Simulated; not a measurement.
**CsYCdTe3 (Cmcm): the equilibrium volume**

At what volume is CsYCdTe3 (Cmcm) free of pressure?

Computed with an electronic-structure code (DFT PBE, scalar-relativistic, plane waves, PAW, unless a step's input says otherwise).

3 further runs of the same task are left out: 2 that didn't finish, 1 set aside as unsound or not needed. Runs told in other sessions of the task aren't counted.

**1. The starting structure**

It takes space group Cmcm (No. 63, orthorhombic). The conventional cell has a = 4.569 Å, b = 17.282 Å, c = 11.916 Å, α = 90.00°, β = 90.00°, γ = 90.00°. Cs (site symmetry m2m) is surrounded by 8 Te at 3.93 to 4.21 Å and 2 Cd at 4.33 Å. Y (site symmetry 2/m) has 6 Te at 3.14 to 3.19 Å in its first shell of neighbours. Cd (site symmetry m2m) has 4 Te at 2.80 to 2.88 Å in its first shell of neighbours. Around Te (site symmetry m) lie 1 Cd at 2.80 Å and 2 Y at 3.14 Å and 2 Cs at 3.99 Å. Around Te (site symmetry m2m) lie 2 Cd at 2.88 Å and 2 Y at 3.19 Å and 2 Cs at 3.93 Å.

Coordinates:

```xyz
12
Lattice="2.2843 -8.6409 0.0000 2.2843 8.6409 0.0000 0.0000 0.0000 11.9157" Properties=species:S:1:pos:R:3 pbc="T T T"
Cs    2.2843    4.3329    8.9368
Cs    2.2843   -4.3329    2.9789
Y     0.0000    0.0000    0.0000
Y     0.0000    0.0000    5.9579
Cd    2.2843   -0.6241    8.9368
Cd    2.2843    0.6241    2.9789
Te    2.2843   -2.0792   11.3348
Te    2.2843    2.0792    5.3769
Te    2.2843    2.0792    0.5810
Te    2.2843   -2.0792    6.5388
Te    2.2843   -7.5096    8.9368
Te    2.2843    7.5096    2.9789
```

**2. At the starting volume (PBE, 4×4×2 mesh)**

Contents of input.yaml:

```yaml
crystal:
  lattice:
    - [2.2842657099, -8.6409285612, 0.0]
    - [2.2842657099, 8.6409285612, 0.0]
    - [0.0, 0.0, 11.9157273426]
  atoms:
    - { symbol: Cs, position: [0.2492782929, 0.7507217071, 0.75] }
    - { symbol: Cs, position: [0.7507217071, 0.2492782929, 0.25] }
    - { symbol: "Y", position: [0.0, 0.0, 0.0] }
    - { symbol: "Y", position: [0.0, 0.0, 0.5] }
    - { symbol: Cd, position: [0.5361130084, 0.4638869916, 0.75] }
    - { symbol: Cd, position: [0.4638869916, 0.5361130084, 0.25] }
    - { symbol: Te, position: [0.6203135489, 0.3796864511, 0.951243638] }
    - { symbol: Te, position: [0.3796864511, 0.6203135489, 0.451243638] }
    - { symbol: Te, position: [0.3796864511, 0.6203135489, 0.048756362] }
    - { symbol: Te, position: [0.6203135489, 0.3796864511, 0.548756362] }
    - { symbol: Te, position: [0.9345360839, 0.0654639161, 0.75] }
    - { symbol: Te, position: [0.0654639161, 0.9345360839, 0.25] }
basis:
  ecutwfc: 420
kpoints:
  mp_grid: { grid: [4, 4, 2] }
hamiltonian:
  xc: pbe
scf:
  occupations: { method: gaussian, width: 0.1 }
output:
  forces: true
  stress: true
  eigenvalues: true
```

Run with:

```console
$ dft run input.yaml --threads 8 --pin off --max-ram 14336MiB --backend cpu --events-out ev --progress --plain --runs-dir out
```

Log:

```text
Warning: RAYON_NUM_THREADS=8 ignored (pool sized by the plan → 8); use --threads N
Engine: dft, aarch64-unknown-linux-gnu
Pseudopotentials: kind: paw
Pseudopotential: Cs, paw, valence charge 9, recommended cutoff 420 eV (normal), Cs.paw
Pseudopotential: Y, paw, valence charge 11, recommended cutoff 420 eV (normal), Y.paw
Pseudopotential: Cd, paw, valence charge 20, recommended cutoff 420 eV (normal), Cd.paw
Pseudopotential: Te, paw, valence charge 16, recommended cutoff 420 eV (normal), Te.paw
Functional definition: PBE
  parameter kappa = 0.804
  parameter beta = 0.06672455060314922
  exchange = pbe_x(kappa = kappa, mu = beta*pi^2/3)
  correlation = pbe_c(beta = beta)
Crystal: 12 atoms, lattice volume = 470.389 Å³
Basis set: ecut = 420 eV, 9173 PW (Γ), exchange–correlation on 120×120×160 points (8 copies of the dense FFT grid, shifted against one another)
Bands: 106, of which v1, the nominal top of the filled ones, is band 88 counted from 1 (87 counted from 0)
Symmetry: 8 space group operations
Space group: Cmcm (ITA 63), of the structure as read, at distance tolerance 7.8e-5 Å
k-points: 14 of 32
Non-local potential: Cs, projectors of the file, l = 0: 3, l = 1: 2, l = 2: 2, l = 3: 2
Non-local potential: Y, projectors of the file, l = 0: 3, l = 1: 2, l = 2: 2, l = 3: 1
Non-local potential: Cd, projectors of the file, l = 0: 3, l = 1: 2, l = 2: 2, l = 3: 1
Non-local potential: Te, projectors of the file, l = 0: 2, l = 1: 2, l = 2: 2, l = 3: 2
PAW form: soft (Blöchl's): semilocal exchange-correlation on the pseudo side does not see the compensation charge
PAW one-centre angular grid: Cs, 194 points (default); XC on 64 Gauss nodes
PAW one-centre angular grid: Y, 590 points (default); XC on 64 Gauss nodes
PAW one-centre angular grid: Cd, 590 points (default); XC on 64 Gauss nodes
PAW one-centre angular grid: Te, 590 points (default); XC on 64 Gauss nodes
Initial density: superposition of atomic densities (neutral atoms: chi_scale 0, normalization atom), corrected by the library's trained network
Initial wavefunctions: pseudopotential atomic-orbital guess
Functional: x = pbe(κ = 0.804, μ = 0.2195149727645171), c = pbe(β = 0.06672455060314922)
SCF iter   1: F=—  HF=-77440.801448 eV  |F-HF|=—  |Δ(HF+E_count)|=         —  Δρ=9.55e-4  dr2=5.28e-3  ethr=1.77e-3  ⟨swp⟩=8.1  Hψ=5953  notcnv=0
preconditioner: auto → Resta (q_TF=auto, 2.316 Å⁻¹)  ε∞=3.9  [insulator: Δε(μ)=1.589 eV  Ē_g=9.026 eV  σ=0.100 eV  W_gap=1.00  n_scr=98 (ndim 8)  ℏωp=15.3 eV  f_vac=0.104  D(μ)=0.00/eV (n_scr^D=0)  ε∞_Penn≈3.9]
SCF iter   2: F=—  HF=-77440.805674 eV  |F-HF|=—  |Δ(HF+E_count)|=   4.23e-3  Δρ=5.58e-4  dr2=1.67e-3  ethr=3.00e-6  ⟨swp⟩=3.0  Hψ=2995  notcnv=0
SCF iter   3: F=—  HF=-77440.806171 eV  |F-HF|=—  |Δ(HF+E_count)|=   4.98e-4  Δρ=2.32e-4  dr2=2.80e-4  ethr=9.49e-7  ⟨swp⟩=2.0  Hψ=1810  notcnv=0
automatic band count: iteration 3 solves 102 bands in place of 106: the levels show a gap, and the empty bands left out lie too high to hold charge; the band table lists the bands solved (type scf.n_extra_bands for more)
SCF iter   4: F=—  HF=-77440.806347 eV  |F-HF|=—  |Δ(HF+E_count)|=   1.76e-4  Δρ=5.31e-5  dr2=3.11e-5  ethr=1.59e-7  ⟨swp⟩=2.0  Hψ=2152  notcnv=0
SCF iter   5: F=—  HF=-77440.806224 eV  |F-HF|=—  |Δ(HF+E_count)|=   1.23e-4  Δρ=2.51e-5  dr2=7.10e-6  ethr=1.77e-8  ⟨swp⟩=2.0  Hψ=1747  notcnv=0
SCF iter   6: F=—  HF=-77440.806225 eV  |F-HF|=—  |Δ(HF+E_count)|=   1.09e-6  Δρ=6.44e-6  dr2=3.73e-7  ethr=4.03e-9  ⟨swp⟩=2.0  Hψ=1883  notcnv=0
SCF iter   7: F=-77440.806225 eV  HF=-77440.806225 eV  |F-HF|=4.38e-9  |Δ(HF+E_count)|=   1.19e-7  Δρ=2.65e-6  dr2=3.53e-8  ethr=5.68e-11  ⟨swp⟩=10.9  Hψ=6455  notcnv=0
SCF 1 converged in 7 iterations: F = -77440.806225 eV  dr2 = 3.53e-8
SCF converged after 7 iterations
Free energy (F): -77440.806225 eV
Harris-Foulkes:  -77440.806225 eV  (|F-HF|=4.38e-9)
Internal energy: -77440.806225 eV  (E = F + TS)
E sigma→0 (E₀):  -77440.806225 eV
Fermi energy:    7.331985 eV
--- Per-component energies (eV) ---
  E_band       = -3137.036803
  E_kinetic    = 2984.053755
  E_local      = -23314.041769  (includes V_loc(G=0)·N_el)
  E_nonlocal   = -1634.457434
  E_hartree    = 12029.917196
  E_xc         = -1796.109051
  E_vxc        = -1721.241186  (∫ρ·V_xc dr)
  E_paw        = -51926.356867  (= ΣΔE_a)
  E_vpaw       = -3511.169574  (= ΣTr[D̂ρ^β])
  E_aug_tail   = -0.001079  (compensation charges beyond the density's cutoff)
  E_ewald      = -13783.810976
  E_smearing   = -0.000000  (= −TS)
  E_closure    = 0.000000  (closes the sum)
  Σ components = -77440.806225   (vs F -77440.806225, Δ=0.00e0)
--- Forces (eV/Å), atoms counted from 1 ---
  atom   1  Cs     0.00000000     0.00012123     0.00000000
  atom   2  Cs     0.00000000    -0.00012123     0.00000000
  atom   3  Y     -0.00000000    -0.00000000     0.00000000
  atom   4  Y     -0.00000000    -0.00000000     0.00000000
  atom   5  Cd     0.00000000     0.00632562     0.00000000
  atom   6  Cd     0.00000000    -0.00632562     0.00000000
  atom   7  Te     0.00000000     0.04347226     0.09010053
  atom   8  Te     0.00000000    -0.04347226     0.09010053
  atom   9  Te     0.00000000    -0.04347226    -0.09010053
  atom  10  Te     0.00000000     0.04347226    -0.09010053
  atom  11  Te     0.00000000     0.03281189     0.00000000
  atom  12  Te     0.00000000    -0.03281189     0.00000000
  max |Σ_I F_I| component: 2.52e-29 eV/Å
--- Stress (GPa, compression-positive) ---
       -0.121884       0.000000       0.000000
        0.000000      -0.032685       0.000000
        0.000000       0.000000      -0.002167
  P = ⅓ Tr σ = -0.0522 GPa (-0.522 kbar)
--- Band table (eV; the first three rows and the last of 14) ---
  k-point 0: bands = ["-95.6660", "-95.6660", "-56.7305", "-56.7305", "-56.7279", "-56.7279", "-56.7218", "-56.7218", "-36.4070", "-36.4070", "-29.3612", "-29.3612", "-29.3608", "-29.3607", "-29.3313", "-29.3312", "-29.3123", "-29.3120", "-29.3103", "-29.3101", "-29.0186", "-29.0184", "-29.0184", "-29.0182", "-28.9870", "-28.9870", "-28.9870", "-28.9869", "-28.9828", "-28.9828", "-28.9827", "-28.9827", "-28.9197", "-28.9196", "-28.9192", "-28.9192", "-28.9118", "-28.9117", "-28.9113", "-28.9112", "-16.4128", "-16.4089", "-16.3423", "-16.3423", "-16.3089", "-16.3088", "-15.0025", "-15.0019", "-4.2130", "-3.9739", "-3.7114", "-3.6559", "-3.4984", "-3.3999", "-1.8984", "-1.8778", "-1.8127", "-1.8059", "-1.7551", "-1.7513", "-1.6541", "-1.6528", "-1.6024", "-1.5992", "-1.5965", "-1.5893", "-1.5221", "-1.4341", "-1.3546", "-1.3497", "2.7470", "3.1328", "3.4696", "3.8809", "4.0456", "4.4158", "4.8834", "5.0262", "5.1381", "5.2399", "5.2512", "5.4226", "5.5526", "5.9011", "6.1516", "6.2214", "6.4863", "6.5371", "8.1270", "8.4385", "8.5157", "8.8061", "9.1177", "9.2233", "9.3120", "9.5045", "9.5931", "9.8250", "10.1381", "10.3395", "10.4093", "10.5200"]
  k-point 1: bands = ["-95.6660", "-95.6660", "-56.7305", "-56.7305", "-56.7279", "-56.7279", "-56.7218", "-56.7218", "-36.4070", "-36.4070", "-29.3612", "-29.3612", "-29.3608", "-29.3608", "-29.3313", "-29.3313", "-29.3122", "-29.3122", "-29.3102", "-29.3102", "-29.0185", "-29.0185", "-29.0183", "-29.0183", "-28.9870", "-28.9870", "-28.9870", "-28.9870", "-28.9828", "-28.9828", "-28.9827", "-28.9827", "-28.9196", "-28.9196", "-28.9192", "-28.9192", "-28.9118", "-28.9118", "-28.9113", "-28.9113", "-16.4108", "-16.4108", "-16.3423", "-16.3423", "-16.3089", "-16.3089", "-15.0022", "-15.0022", "-4.1066", "-4.1066", "-3.6852", "-3.6852", "-3.4355", "-3.4355", "-1.8906", "-1.8906", "-1.8102", "-1.8102", "-1.7532", "-1.7532", "-1.6535", "-1.6535", "-1.6006", "-1.6006", "-1.5929", "-1.5929", "-1.4745", "-1.4745", "-1.3485", "-1.3485", "2.9035", "2.9035", "3.4781", "3.4781", "4.6194", "4.6194", "5.0714", "5.0714", "5.2363", "5.2363", "5.3393", "5.3393", "5.4474", "5.4474", "6.1538", "6.1538", "6.3396", "6.3396", "8.3261", "8.3261", "8.9142", "8.9142", "9.1477", "9.1477", "9.2124", "9.2124", "9.9332", "9.9332", "10.2135", "10.2135", "10.5457", "10.5457"]
  k-point 2: bands = ["-95.6660", "-95.6660", "-56.7305", "-56.7305", "-56.7279", "-56.7279", "-56.7218", "-56.7218", "-36.4067", "-36.4066", "-29.3613", "-29.3613", "-29.3605", "-29.3604", "-29.3313", "-29.3313", "-29.3123", "-29.3120", "-29.3103", "-29.3101", "-29.0185", "-29.0185", "-29.0183", "-29.0182", "-28.9870", "-28.9870", "-28.9870", "-28.9870", "-28.9828", "-28.9828", "-28.9827", "-28.9827", "-28.9194", "-28.9194", "-28.9193", "-28.9193", "-28.9115", "-28.9115", "-28.9110", "-28.9110", "-16.4112", "-16.4076", "-16.3383", "-16.3382", "-16.3263", "-16.3260", "-14.9913", "-14.9908", "-4.0860", "-3.9004", "-3.5816", "-3.5540", "-3.4987", "-3.3971", "-1.8946", "-1.8867", "-1.8635", "-1.8528", "-1.8038", "-1.7977", "-1.6280", "-1.6190", "-1.6099", "-1.5967", "-1.5702", "-1.5677", "-1.5021", "-1.4282", "-1.3757", "-1.3457", "2.6297", "2.8024", "3.6447", "4.0631", "4.0991", "4.3829", "4.4448", "4.5287", "4.9871", "5.0587", "5.1078", "5.2537", "5.2958", "5.3874", "5.4488", "5.5374", "6.0086", "6.0987", "8.7450", "8.8081", "8.8579", "9.0254", "9.1716", "9.2348", "9.4323", "9.5041", "9.9006", "10.2486", "10.3508", "10.4757", "10.5421", "10.7995"]
  k-point 13: bands = ["-95.6660", "-95.6660", "-56.7305", "-56.7305", "-56.7279", "-56.7279", "-56.7218", "-56.7218", "-36.4070", "-36.4070", "-29.3612", "-29.3612", "-29.3608", "-29.3608", "-29.3313", "-29.3313", "-29.3122", "-29.3122", "-29.3102", "-29.3102", "-29.0185", "-29.0185", "-29.0183", "-29.0183", "-28.9870", "-28.9870", "-28.9869", "-28.9869", "-28.9828", "-28.9828", "-28.9827", "-28.9827", "-28.9197", "-28.9197", "-28.9192", "-28.9192", "-28.9118", "-28.9118", "-28.9112", "-28.9112", "-16.4108", "-16.4108", "-16.3423", "-16.3423", "-16.3089", "-16.3089", "-15.0022", "-15.0022", "-4.1319", "-4.1319", "-3.6273", "-3.6273", "-3.4761", "-3.4761", "-1.8333", "-1.8333", "-1.7945", "-1.7945", "-1.7262", "-1.7262", "-1.6818", "-1.6818", "-1.5929", "-1.5929", "-1.5648", "-1.5648", "-1.4832", "-1.4832", "-1.4420", "-1.4420", "2.8222", "2.8222", "3.6420", "3.6420", "4.5822", "4.5822", "5.1194", "5.1194", "5.1409", "5.1409", "5.3482", "5.3482", "5.7047", "5.7047", "5.8522", "5.8522", "6.2541", "6.2541", "8.2965", "8.2965", "8.7721", "8.7721", "9.1375", "9.1375", "9.1968", "9.1968", "10.0485", "10.0485", "10.2428", "10.2428", "10.6756", "10.6756"]
```

It took 5.7 s on 8 threads of Arm Neoverse V2, shared host; peak memory 2.5 GiB.

In short: volume 39.199 Å³/atom, pressure -0.05 GPa, gap on the mesh 1.59 eV.

(Part 1 of 2 ends here.)
